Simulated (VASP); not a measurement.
Here is a VASP 6.6.1 calculation.

INCAR

```
  ALGO = Normal
  EDIFF = 1E-7
  ENCUT = 520
  GGA = PE
  ISIF = 2
  ISMEAR = 0
  ISPIN = 2
  LASPH = True
  LCHARG = False
  LMAXMIX = 4
  LORBIT = 11
  LREAL = False
  LWAVE = False
  MAGMOM = 2.84 2.11 1.63 1.63 0 0
  NBANDS = 33
  NELM = 150
  PREC = Accurate
  SIGMA = 0.1
```

File KPOINTS:

```
k-points
0
Gamma
  6 6 4
```

Contents of POSCAR:

```
Fe2Si
1.0
    3.9263824555      0.0000000000      0.0000000000
   -1.9631912277      3.4003469514      0.0000000000
    0.0000000000      0.0000000000      4.8327988863
Fe Si
4 2
Direct
    0.0000000000      0.0000000000      0.0000000000
    0.0000000000      0.0000000000      0.5000000000
    0.3333333333      0.6666666667      0.8221763748
    0.6666666667      0.3333333333      0.1778236252
    0.3333333333      0.6666666667      0.3197860885
    0.6666666667      0.3333333333      0.6802139115
```

Potentials or basis: VASP PAW PBE potentials, release 64 (Fe, Si).

Command:

```sh
$ cat potpaw_PBE.64/Fe/POTCAR potpaw_PBE.64/Si/POTCAR > POTCAR
$ mpirun -np 1 vasp_std > vasp.out
```

Task: What does it give for the pressure?

Result: 0.0 GPa.

Task: What does it give for the band gap on the k mesh?

Result: None (metal or under the smearing width).

Forces on the atoms (eV/Å):
```
Fe   0.000  0.000  0.000
Fe   0.000  0.000  0.000
Fe   0.000  0.000  0.019
Fe   0.000  0.000 -0.019
Si   0.000  0.000  0.005
Si   0.000  0.000 -0.005
```

Timing: the PBE single point behind this (6 atoms in its input) took 2.5 min (wall time) on one MPI rank of AMD EPYC 7R13 (Zen 3). The host was shared, so the time is rough.
